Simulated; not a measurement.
Task: a series of slab calculations of TiSi, space group Amm2, with the program, Python API. Give the script and its output. Level of theory (first run): PBEsol, PAW, cutoff 571 eV, 6×6×1 k-points, cold smearing of 0.05 eV, D4 dispersion.

```
Ti Si
1.0
     3.79895    0.00000    0.00000
     0.00000    1.80670    2.13948
     0.00000   -1.80670    2.13948
Ti Si
1 1
Direct
  0.00000 0.04484 0.04484
  0.50000 0.55666 0.55666
```

Script `run_layers.py`:
```python
# -*- coding: utf-8 -*-
'''Surface of TiSi against the number of layers.'''

import logging
import sys
import warnings

import dft as az
from ase import Atoms
from ase.build import surface
import numpy as np
import pandas as pd

logging.basicConfig(stream=sys.stdout, format='%(levelname)s %(message)s')
logger = logging.getLogger('calc')
logger.setLevel(logging.INFO)

config = {
    'vdw': 'd4',
    'smearing': 'cold',
    'width_ev': 0.05,
    'kmesh': (6, 6, 1),
}

warnings.simplefilter('ignore', az.DeckWarning)

atoms = Atoms(
    ['Ti', 'Si'],
    scaled_positions=[
        [0.0, 0.044836, 0.044836],
        [0.5, 0.556664, 0.556664],
    ],
    cell=[
        [3.798949, 0.0, 0.0],
        [0.0, 1.806697, 2.139481],
        [0.0, -1.806697, 2.139481],
    ],
    pbc=True,
)
# the plane is named in the basis of this cell
rows = []
for value in [1, 2, 3, 4]:
    slab = surface(atoms, (1, 0, 0), value, vacuum=8.0)
    slab.pbc = True
    calculation = (
        az.Crystal.from_ase(slab).calculation()
        .functional(az.Functional.PBESOL, dispersion=config['vdw'])
        .basis(21 * az.Ha)
        .occupations(config['smearing'], width=config['width_ev'])
        .kpoints(*config['kmesh'])
        .electric_field(axis=3, dipole_correction=True)
    )
    r = calculation.run().report
    face = r['work_function']
    rows.append((value, len(slab), r['free_energy_ev'], face['dipole_moment_e_ang'], face.get('phi_plus_ev'), face.get('phi_minus_ev')))

print(pd.DataFrame(rows, columns=['layers', 'atoms', 'F (eV)', 'dipole (e A)', 'phi upper (eV)', 'phi lower (eV)']).round(4).to_string(index=False))
# the slope is the bulk energy, the intercept twice the surface energy
slope, intercept = np.polyfit([row[1] for row in rows[1:]], [row[2] for row in rows[1:]], 1)
area = np.linalg.norm(np.cross(slab.cell[0], slab.cell[1]))
logger.info(f'bulk {slope:.4f} eV/atom, mean surface energy {intercept / (2 * area) * 16.02177:.3f} J/m^2')
```

`python run_layers.py` gives:
```text
 layers  atoms      F (eV)  dipole (e A)  phi upper (eV)  phi lower (eV)
      1      2  -3094.0666       -0.0344          5.3608          4.5557
      2      4  -6191.0334       -0.0255          5.3821          4.7854
      3      6  -9288.0391       -0.0299          5.3352          4.6350
      4      8 -12385.0477       -0.0249          5.3531          4.7712
INFO bulk -1548.5036 eV/atom, mean surface energy 3.089 J/m^2
```

Caveats:
- Total energies depend on the potentials; only differences at equal settings carry meaning.
- The run is spin-unpolarised.
- Dispersion corrections can be off by several per cent in the lattices of metals, and by several GPa in the pressure at a fixed cell.
- The structure comes from a database of computed cells and needn't be a stable or known phase.
- The slabs are thin, unrelaxed cuts of the structure as given, on a modest mesh, so the surface energy isn't converged; Miller indices refer to the cell as typed, and unlike faces give only a mean.
- Run time: 32 s on 1 thread of Arm Neoverse V2, with other jobs on the host, peak memory 0.64 GiB.
